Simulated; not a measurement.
## A plane-wave run on HfH2

The input, for the program (plane waves, PAW):

```yaml
crystal:
  lattice:
    - [-1.765415, 1.765415, 2.213622]
    - [1.765415, -1.765415, 2.213622]
    - [1.765415, 1.765415, -2.213622]
  atoms:
    - { symbol: H, position: [0.75, 0.25, 0.5] }
    - { symbol: H, position: [0.25, 0.75, 0.5] }
    - { symbol: Hf, position: [0.0, 0.0, 0.0] }
  symmetry: { tolerance: 0.0003 }
kpoints:
  mp_grid: { grid: [13, 13, 13], shift: [0, 0, 0] }
  band_path:
    path:
      - [0.0, 0.0, 0.0]
      - [0.0, 0.0, 0.5]
      - [0.25, 0.25, 0.25]
      - [0.0, 0.5, 0.0]
      - [0.0, 0.0, 0.0]
      - [0.5, 0.5, -0.5]
      - [0.40901083, 0.59098917, -0.40901083]
      - [-0.40901083, 0.40901083, 0.40901083]
      - [0.0, 0.0, 0.0]
      - [0.0, 0.0, 0.5]
      - [-0.31802166, 0.31802166, 0.5]
    npoints: 6
magnetization:
  spin_polarized: false
scf:
  occupations: { method: fermi_dirac }
  lower_state_search: "off"
  max_iter: 200
hamiltonian:
  pseudopotentials: { kind: paw }
  xc: pbe
basis:
  ecutwfc: 420
  fft_grid_basis: typed
output:
  forces: true
  stress: true
  eigenvalues: true
  bader: true
  populations: true
  elf: true
  write_potential: true
  volumetric_format: npy
  dos:
    e_range: [-12, 8]
    de: 0.05
    projected: { site_lists: { H: [H], Hf: [Hf] } }
checkpoint:
  read: saved_state
```

The saved state is an earlier solution for the same cell, perhaps on another mesh. 

Parts of the output:

```
Free energy (F): -15754.5045 eV
Harris-Foulkes:  -15754.5045 eV  (|F-HF|=2.25e-8)
Internal energy: -15754.4823 eV  (E = F + TS)
E sigma→0 (E₀):  -15754.4934 eV
Entropy (-TS):   -0.0222 eV (-7.393 meV/atom)
Fermi energy:    17.4623 eV
--- Stress (GPa, compression-positive) ---
       -6.3376       0.0000       0.0000
        0.0000      -6.3376       0.0000
        0.0000       0.0000      -6.5178
  P = ⅓ Tr σ = -6.3977 GPa (-63.977 kbar)
--- Bader charges: 3 sites ---
  site symbol  charge [e]  shift [e]
     0      H     -0.7632     0.0003
     1      H     -0.7632     0.0003
     2     Hf      1.5263     0.0005
```

Origin: a database entry at a rescaled volume.

Run time: the run behind this (3 atoms in its input) took 25 s of wall time on one thread (processor not recorded). The program was a development build.
